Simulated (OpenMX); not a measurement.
**MnS under changes of volume**

One of the cells (18.021 Å³/atom); the others are scaled copies at fixed shape and fractional positions:

```
CELL_PARAMETERS angstrom
0.00000 2.62175 2.62175
2.62175 0.00000 2.62175
2.62175 2.62175 0.00000
ATOMIC_POSITIONS crystal
Mn 0.00000 0.00000 0.00000
S 0.50000 0.50000 0.50000
```

```yaml
Program: OpenMX 3.8.5
Functional: PBE
Potentials_or_basis: OpenMX 2013 PBE set, Mn6.0-s3p2d2, S7.0-s2p2d1f1, fixed grid of 36 × 36 × 36 points
k_mesh: 9 × 9 × 9
Occupations: fermi-dirac, width 0.05 eV
Spin: collinear spin, ferromagnetic start
Starting_moments: "[4.0, 0.0] μB"
```

```tsv
volume (Å³/atom)	energy over the lowest point (meV/atom)	moment (μB per cell)
16.607	?	?
16.961	1.20	4.64
17.314	0.00	4.69
18.021	6.19	4.77
18.374	12.89	4.81
18.727	21.97	4.84
```

Problem. What does the run at 16.607 Å³/atom give?

Solution. Energy over the lowest point 5.42 meV/atom; moment 4.57 μB per cell.

Worked out: A Birch-Murnaghan fit of order 3 (a polynomial in V^(-2/3)) to the other rows has its minimum at 17.27 Å³/atom with B0 = V·E''(V) = 65 GPa and B' = 3.4. It gives 5.55 meV/atom at 16.607 Å³/atom, against the run's 5.42. A straight line through the other rows of the moment, of slope 0.114 μB per Å³/atom, extrapolates to 4.61 μB, against the run's 4.57.

Energies are extrapolated to zero smearing.

Caveats: the basis of atomic orbitals isn't converged, which shifts pressures, moduli and gaps; a cell with one magnetic atom can't hold antiferromagnetic order, which such compounds often take.

Timing: 6 timed runs behind this (PBE single point; inputs of 2 atoms) needed 2.6 to 3.1 min of wall time each (median 2.9 min), on one thread of Arm Neoverse V1. Launch command: `openmx MnS.dat -nt 1 > MnS.std`. The hosts were shared with other jobs.
